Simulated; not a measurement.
The system is Os.

```
Os
1.0
     2.73410    0.00000    0.00000
    -1.36705    2.36780    0.00000
     0.00000    0.00000    4.31970
Os
2
Direct
  0.66667 0.33333 0.75000
  0.33333 0.66667 0.25000
```

Base run:

| Quantity | Value |
| --- | --- |
| Program | unnamed code |
| Functional | r2SCAN |
| Potentials or basis | all-electron LAPW, scalar-relativistic |
| Cutoff | 295 eV (chosen from the basis error) |
| Basis error allowed | 0.001 eV/atom |
| k mesh | 11 × 11 × 6 |
| Occupations | fermi-dirac, width 0.05 eV |
| Spin | no spin polarisation |

Its results: pressure 1.1 GPa.

Question: The run is repeated on the same cell with these changes: functional from r2SCAN to LDA. What comes out?

Answer: Pressure -8.6 GPa.

Timing: of two timed runs behind this (inputs of 2 atoms), the shorter took 39 s of wall time and the longer 44 s, on one thread of Arm Neoverse V1. The hosts were shared, and the program was a development build.
